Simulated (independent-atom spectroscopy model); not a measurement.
# CsLiWO₄: microprobe k-ratios

Material: CsLiWO₄, density 4.061 g/cm³ (from a DFT-relaxed cell). Simulated microprobe data: single-scattering Monte Carlo (8000 tracks, Dirac elastic cross sections, Joy-Luo stopping), k-ratios against notional pure-element standards, absorption on the way out, no fluorescence or Coster-Kronig feeding. H to Be give no line. Absorption of lines under 1 keV comes from tables that are poor there, so their k-ratios are uncertain by tens of per cent; lines near an edge of the matrix are ill-defined too.

Input settings:

```yaml
task: "epma"
elements: ["Cs", "Li", "W", "O"]
counts: [1, 1, 1, 4]
density: 4.061   # g/cm^3
beam_energy: 20.0   # keV
take_off_angle: 40   # deg
```

Beam 20 keV at normal incidence, take-off angle 40°.

```csv
line,mass share (%),k-ratio,k / mass fraction,escaping fraction,mean depth (nm)
Cs Lα,34.3,0.300,0.88,0.82,630
W Lα,47.4,0.412,0.87,0.95,500
O Kα,16.5,0.0414,0.25,0.10,760
```

Run: 0.90 s of CPU time on 1 thread of Intel(R) Xeon(R) Processor @ 2.60GHz (shared host), peak memory 0.87 GiB. The time includes the standards where they had not yet been cached.
